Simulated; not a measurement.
Input and command of a calculation (plane waves; scalar-relativistic PAW potentials unless the input names others):

```yaml
crystal:
  lattice:
    - [2.863070668, 1.6529946209, 2.356300366]
    - [-2.863070668, 1.6529946209, 2.356300366]
    - [0.0, -3.3059892418, 2.356300366]
  atoms:
    - { symbol: Ba, position: [0.0049545184, 0.0049545184, 0.0049545184] }
    - { symbol: Ti, position: [0.5191875185, 0.5191875185, 0.5191875185] }
    - { symbol: O, position: [0.4883938476, 0.4883938476, 0.977770268] }
    - { symbol: O, position: [0.4883938476, 0.977770268, 0.4883938476] }
    - { symbol: O, position: [0.977770268, 0.4883938476, 0.4883938476] }
basis:
  ecutwfc: 420
kpoints:
  mp_grid: { grid: [6, 6, 6] }
hamiltonian:
  xc: pbe
scf:
  occupations: { method: gaussian, width: 0.02 }
  mixing: { algorithm: broyden, beta: 1.5, ndim: 1, preconditioner: none }
  max_iter: 75
output:
  forces: true
  eigenvalues: true
  stress: true
```

```bash
dft run input.yaml --threads 1 --pin off --max-ram 2560MiB --backend cpu --events-out ev --progress --plain --runs-dir out
```

Task: Will this input run?

Result: The program refuses it, because of mixing far too strong (scf.mixing: not typed → {"algorithm": "broyden", "beta": 1.5, "ndim": 1, "preconditioner": "none"}). Without that key it is accepted.

Abridged log:
```
Error: invalid value for `scf.mixing.beta`: must be finite and in (0, 1]; got 1.5
```